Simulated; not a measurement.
Runs of the program on NiI2. Symmetry: R-3m, No. 166, trigonal system. Conventional cell: a = 3.892 Å, b = 3.892 Å, c = 19.634 Å, α = 90.00°, β = 90.00°, γ = 120.00°. I (site symmetry 3m) is surrounded by 3 Ni at 2.78 Å. Ni (site symmetry -3m) is surrounded by 6 I at 2.78 Å.

| task | level | spin | k mesh | cutoff (eV) | smearing | points for each segment of the path | gap on the mesh (eV) | pressure (GPa) | moment (μB) | largest force (eV/Å) |
| --- | --- | --- | --- | --- | --- | --- | --- | --- | --- | --- |
| single point | PBE | collinear, ferromagnetic start | 8 × 8 × 8 | 420 | gaussian 0.027 eV | - | none | -0.2 | 1.98 | 0.81 |
| single point | PBE | collinear, ferromagnetic start | 8 × 8 × 8 | 420 | gaussian 0.019 eV | - | none | -0.2 | 1.98 | 0.81 |
| band structure | r2SCAN | collinear, ferromagnetic start | 8 × 8 × 8 | 500 | fermi-dirac 0.05 eV | 14 | 0.75 | 0.1 | (b) | 0.77 |
| band structure | r2SCAN | non-collinear, ferromagnetic start, SOC | 6 × 6 × 6 | 500 | fermi-dirac 0.05 eV | 14 | (c) | 0.2 | 1.98 | (a) |
| band structure | PBEsol | collinear, ferromagnetic start | 8 × 8 × 8 | 420 | fermi-dirac 0.05 eV | 14 | none | -3.5 | 1.91 | 1.03 |

Alike in all rows: potentials or basis built-in PAW; cell as given.

Question: Fill in the values left out.

Answer: (a) 0.75; (b) 2.00; (c) 0.81.

Caveats: semilocal functionals often make such compounds metallic where correlation or magnetic order opens a gap, which also shifts bond lengths (some runs); the PAW data sets come from PBE, with cores solved anew for the run's functional, which leaves a small shift of forces and pressure (some runs); the magnetic or orbital state may not be the lowest (some runs); spin-orbit coupling is left out, which moves the levels of the heavy elements (some runs); the k mesh misses the band edges, so the gap on the mesh is wider than the one along the path (some runs); forces of over 1 eV/Å show positions far from the minimum, so gaps and moduli don't describe the material at rest (some runs).

A k mesh can miss the band edges, and rows without SOC leave out spin-orbit coupling on I.

A gap of «none» marks a metal or a gap under the smearing width.

Wall time of the runs with 3 atoms in the input: PBE single point (2 runs), 29 to 32 s each; PBEsol band structure, 56 s; r2SCAN band structure, 2.5 min; r2SCAN band structure with spin-orbit coupling, 10 min. They ran on 2 threads of Intel Xeon at 2.5 GHz (Skylake/Cascade Lake). Launch command: `dft run input.yaml --threads 2 --pin off --max-ram 5632MiB --backend cpu --events-out ev --progress --plain --runs-dir out`. This isn't a like-for-like benchmark. The hosts were shared, so the times are rough. The program was a development build.
